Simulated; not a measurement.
How close does DFT come to the measured hyperfine parameters of BI3?

**Measured values to compare with.**

“Density functional theory-based electric field gradient database”, 2020, arXiv:2005.09255 quotes: |V_zz| at I 71.29 × 10²¹ V/m².

Cell of run 1: a structure deposited in the COD.

Space group P6_3/m (No. 176); a = 6.9909, c = 7.3642 Å, γ = 120.00°.

| site | Wyckoff | site symmetry | x | y | z |
| --- | --- | --- | --- | --- | --- |
| B | 2c | -6.. | 0.3333 | 0.6667 | 0.2500 |
| I | 6h | m.. | 0.0393 | 0.3570 | 0.2500 |

One atom of each set is listed.

All runs are DFT with the program (plane waves and PAW, scalar-relativistic unless spin–orbit coupling is named, Γ-centred meshes, Fermi–Dirac smearing) in this cell.

Run 1: PBE, atoms as given; 420 eV, 5×5×4 k-points, smearing 0.02 eV.
Run 2: PBE, atoms relaxed; 420 eV, 5×5×4 k-points, smearing 0.02 eV.
Run 3: r2SCAN, at the relaxed atoms; 500 eV, 5×5×4 k-points, smearing 0.02 eV.
Run 4: PBE with spin–orbit coupling, at the relaxed atoms; 420 eV, 5×5×4 k-points, smearing 0.02 eV.
Run 5: LDA, at the relaxed atoms; 420 eV, 5×5×4 k-points, smearing 0.02 eV.

Relaxed positions (PBE, cell held):

B (0.3333, 0.6667, 0.2500)
I (0.0398, 0.3536, 0.2500)

The measured V_zz are derived from measured couplings with the nuclear moments that the source uses.

Q: How well do the runs reproduce the measured values?

A: 

```csv
quantity,unit,measured,run 1,run 2,run 3,run 4,run 5
|V_zz| at I,10²¹ V/m²,71.29,69.3,70.4,70.4,69.8,68.9
```

The runs' values of the |V_zz| at I lie within 2 % of one another and miss by -1 % to -3 %.

The runs hold the atoms at rest, while the measurements include thermal motion.

With these PAW files V_zz is typically within 2 to 3 % of all-electron values, but misses above 10 % occur on I. In run 5 the atoms aren't at the calculated equilibrium (largest force 0.27 eV/Å).

Run times: 5 timed runs behind this (inputs of 8 atoms) took 6.3 to 39 s of wall time each (median 12 s), on 4 threads of Intel Xeon Platinum 8375C (Ice Lake). Launch command: `dft run input.yaml --threads 4 --pin off --max-ram 10240MiB --backend cpu --events-out ev --progress --plain --runs-dir out`. The hosts were shared, and the program was a development build.
